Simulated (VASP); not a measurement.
# YN: single point with PBE

YN:

```xyz
2
Lattice="-1.0241 2.0482 2.0482 2.0482 -1.0241 2.0482 2.0482 2.0482 -1.0241" Properties=species:S:1:pos:R:3 pbc="T T T"
Y     0.0000    0.0000    0.0000
N     1.5362    1.5362    1.5362
```

```yaml
Program: VASP 6.6.1
Task: single point
Functional: PBE
Potentials_or_basis: VASP PAW PBE potentials, release 64 (Y_sv, N)
Cutoff: 520 eV
k_mesh: 14 × 14 × 14
Occupations: gaussian, width 0.03 eV
Spin: no spin polarisation
```

```yaml
Pressure: -9.6 GPa
Band_gap_on_the_k_mesh: none (metal or under the smearing width)
```

Levels at points of the mesh, in eV from the Fermi level:
| k point | band 6 | band 7 | band 8 | band 9 | band 10 | band 11 |
| --- | --- | --- | --- | --- | --- | --- |
| (0.00, 0.00, 0.00) | -0.51 | -0.51 | 0.00 | 0.00 | 0.00 | 3.84 |
| (0.50, 0.00, 0.00) | -4.69 | -1.09 | -1.09 | 0.47 | 5.66 | 6.73 |
| (0.50, 0.50, 0.00) | -2.15 | -2.15 | 0.36 | 0.65 | 2.76 | 3.90 |
| (0.50, 0.50, 0.50) | -4.34 | -4.34 | -4.34 | 7.11 | 7.11 | 7.11 |

Run time: 41 s on 1 thread of AMD EPYC 9R45 (Zen 5) (shared host), peak memory 0.16 GiB.
